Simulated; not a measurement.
Set up this calculation, as the native input.

* Task: relaxation of cell and atoms
* Functional: BLYP
* Potentials or basis: built-in PAW
* Cutoff: 420 eV (not typed: the program's choice for these potentials)
* k mesh: 9 × 9 × 7
* Occupations: fermi-dirac, width 0.05 eV
* Spin: no spin polarisation

NbIr:

```
Ir Nb
1.0
     2.85035    0.00000    0.00000
     0.00000    2.85035    0.00000
     0.00000    0.00000    3.86100
Ir Nb
1 1
Direct
  0.00000 0.00000 0.00000
  0.50000 0.50000 0.50000
```

The input as run:

input.yaml

```yaml
crystal:
  lattice:
    - [2.850347435, 0.0, 0.0]
    - [0.0, 2.850347435, 0.0]
    - [0.0, 0.0, 3.861]
  atoms:
    - { symbol: Ir, position: [0.0, 0.0, 0.0] }
    - { symbol: Nb, position: [0.5, 0.5, 0.5] }
hamiltonian:
  xc: blyp
  pseudopotentials: { kind: paw }
kpoints:
  mp_grid: { grid: [9, 9, 7] }
scf:
  occupations: { method: fermi_dirac, width: 0.05 }
output:
  forces: true
  stress: true
  eigenvalues: true
relax:
  f_tol: 0.01
  max_steps: 40
  cell: { stress_tol: 0.05 }
```

Potentials or basis: built-in PAW.

Run with:

```console
$ dft run input.yaml --threads 2 --pin off --max-ram 5632MiB --backend cpu --events-out ev --progress --plain --runs-dir out
```

It gave:

```
Relaxed volume                         : 16.75 Å³/atom
Relaxed cell                           : a = 2.909 Å, b = 2.909 Å, c = 3.959 Å, α = 90.00°, β = 90.00°, γ = 90.00°
Space group after relaxing (to 0.05 Å) : P4/mmm (No. 123)
Energy gained by relaxing              : 54.9 meV/atom
Ionic steps                            : 6
Pressure after relaxing                : 0.0 GPa
Band gap on the k mesh                 : none (metal or under the smearing width)
```

Caveat: the plane-wave basis is chosen anew once the cell has moved, so the energies of steps on either side of that aren't comparable; the PAW data sets come from PBE, with cores solved anew for the run's functional, which leaves a small shift of forces and pressure.

It took 6.7 s on 2 threads of Arm Neoverse V1, on a shared host, peak memory 0.34 GiB.
